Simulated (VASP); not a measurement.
Here is a VASP 6.6.1 calculation.

File INCAR:

```
SYSTEM = SrCoO3
PREC = Accurate ; ENCUT = 600
EDIFF = 1E-7 ; ISMEAR = 0
SIGMA = 0.02 ; LREAL = .FALSE.
LASPH = .TRUE. ; NELM = 150
ALGO = Normal ; ISIF = 3
LWAVE = .FALSE. ; LCHARG = .FALSE.
ISPIN = 2 ; MAGMOM = 0 5 0 0 0
LORBIT = 11 ; LMAXMIX = 4
LDAU = .TRUE. ; LDAUTYPE = 2
LDAUL = -1 2 -1 ; LDAUU = 0 3.3 0
LDAUJ = 0 0 0 ; LDAUPRINT = 1
GGA = PS ; IBRION = 2
NSW = 80 ; EDIFFG = -0.004
```

KPOINTS

```
regular mesh
0
G
  8 8 8
  0 0 0
```

File POSCAR:

```
SrCoO3
1.0
    3.8289000000      0.0000000000      0.0000000000
    0.0000000000      3.8289000000      0.0000000000
    0.0000000000      0.0000000000      3.8289000000
Sr Co O
1 1 3
Direct
    0.0000000000      0.0000000000      0.0000000000
    0.5000000000      0.5000000000      0.5000000000
    0.5000000000      0.5000000000      0.0000000000
    0.0000000000      0.5000000000      0.5000000000
    0.5000000000      0.0000000000      0.5000000000
```

Potentials or basis: VASP PAW PBE potentials, release 64 (Sr_sv, Co, O).

Launch:

```sh
$ cat potpaw_PBE.64/Sr_sv/POTCAR potpaw_PBE.64/Co/POTCAR potpaw_PBE.64/O/POTCAR > POTCAR
$ mpirun -np 1 vasp_std > vasp.out
```

Q: What does it give for the relaxed cell?

A: a = 3.776 Å, b = 3.776 Å, c = 3.776 Å, α = 90.00°, β = 90.00°, γ = 90.00°.

Q: What does it give for the net moment?

A: 2.86 μB per cell.

Step by step:
```
step  energy change (eV)  largest force (eV/Å)  pressure (GPa)  volume (Å³)
   1              0.0000                0.0000           -6.16        56.13
   2             -0.0362                0.0000            3.63        52.70
   3             -0.0483                0.0000            0.06        53.78
   4             -0.0483                0.0000           -0.10        53.82
   5             -0.0483                0.0000           -0.08        53.82
   6             -0.0483                0.0000           -0.09        53.82
   7             -0.0483                0.0000           -0.08        53.82
   8             -0.0483                0.0000           -0.08        53.82
   9             -0.0483                0.0000           -0.08        53.82
  10             -0.0483                0.0000           -0.08        53.82
  11             -0.0483                0.0000           -0.07        53.82
  12             -0.0483                0.0000           -0.05        53.82
```

Caveat: the PAW data sets were made with another functional, which shifts forces and pressure a little; a cell with one magnetic atom can't hold antiferromagnetic order, which such compounds often take. The state reached can hang on the start; a lower one may exist.

Cost: the PBEsol+U cell relaxation behind this (5 atoms in its input) needed 3.5 min of wall time on one MPI rank of Intel Xeon 6975P-C (Granite Rapids). The host was shared with other jobs.
